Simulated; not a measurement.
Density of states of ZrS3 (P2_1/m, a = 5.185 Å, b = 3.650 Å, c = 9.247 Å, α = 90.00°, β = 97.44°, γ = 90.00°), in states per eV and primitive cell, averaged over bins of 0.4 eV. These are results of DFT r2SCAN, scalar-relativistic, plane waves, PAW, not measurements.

Settings: cutoff 500 eV, Γ-centred mesh 6×8×4 on the computed 8-atom cell, Gaussian smearing of 0.02 eV; no spin polarisation.

The cell is relaxed at this level. The states (both spins) are summed by tetrahedra on a 9×12×6 mesh at the self-consistent density. Energies are bin centres; the table starts no lower than −8 eV and ends at 6 eV, or lower where the solved bands end.

The gap is 1.49 eV at this level, with the zero inside it.

```csv
E − E_F (eV),total,S 3p,Zr 4d,S 3s,Zr 5s
-6.25,1.19,0.98,0.08,0.08,0.03
-5.85,3.93,3.15,0.28,0.22,0.21
-5.45,5.58,4.39,0.46,0.25,0.35
-5.05,4.76,3.76,0.49,0.27,0.13
-4.65,9.45,7.45,1.22,0.41,0.16
-4.25,8.30,6.36,1.34,0.34,0.06
-3.85,3.52,2.79,0.45,0.19,0.01
-3.45,5.49,4.16,1.13,0.10,0.02
-3.05,4.52,3.68,0.69,0.07,0.02
-2.65,5.01,4.02,0.85,0.04,0.02
-2.25,7.39,5.98,1.17,0.06,0.05
-1.85,5.58,4.53,0.86,0.04,0.05
-1.45,9.37,7.42,1.68,0.10,0.04
-1.05,5.62,4.58,0.90,0.04,0.02
-0.65,0.28,0.24,0.04,0.00,0.00
-0.25,0.00,0.00,0.00,0.00,0.00
0.15,0.00,0.00,0.00,0.00,0.00
0.55,0.00,0.00,0.00,0.00,0.00
0.95,0.68,0.11,0.49,0.01,0.03
1.35,2.75,0.91,1.61,0.07,0.03
1.75,3.43,1.65,1.48,0.12,0.01
2.15,3.19,1.28,1.66,0.08,0.01
2.55,5.59,1.25,3.67,0.25,0.08
2.95,9.11,2.04,6.16,0.33,0.09
3.35,8.23,2.42,5.07,0.30,0.03
3.75,5.57,1.91,2.93,0.24,0.06
4.15,7.53,2.40,4.19,0.23,0.06
4.55,6.48,2.24,3.37,0.22,0.10
4.95,4.50,1.76,1.96,0.27,0.06
5.35,2.95,1.52,0.88,0.21,0.05
5.75,0.68,0.18,0.05,0.06,0.13
```

The columns after the total are the main Löwdin projections on the occupied valence shells of the potentials; 2 others are left out. The rest of the total lies in those, in shells that are empty in the free atom, which aren't projected, and between the atoms.

The cell holds layers, and where no dispersion correction was added their binding is poorly described.

Whether ZrS3 exists in this form wasn't checked.

Timing: 3 timed runs behind this (inputs of 2 to 32 atoms) took 20 s to 2.6 min of wall time each, on 2 to 10 threads of Arm Neoverse V2 or Intel Xeon Platinum 8259CL (Skylake/Cascade Lake), where recorded. Of these: r2SCAN single point, 2.6 min on 2 threads. Launch command of the longest: `dft run input.yaml --threads 2 --pin off --max-ram 5120MiB --backend cpu --events-out ev --progress --plain --runs-dir out`. Some hosts were shared, so the times are rough. The program was a development build.
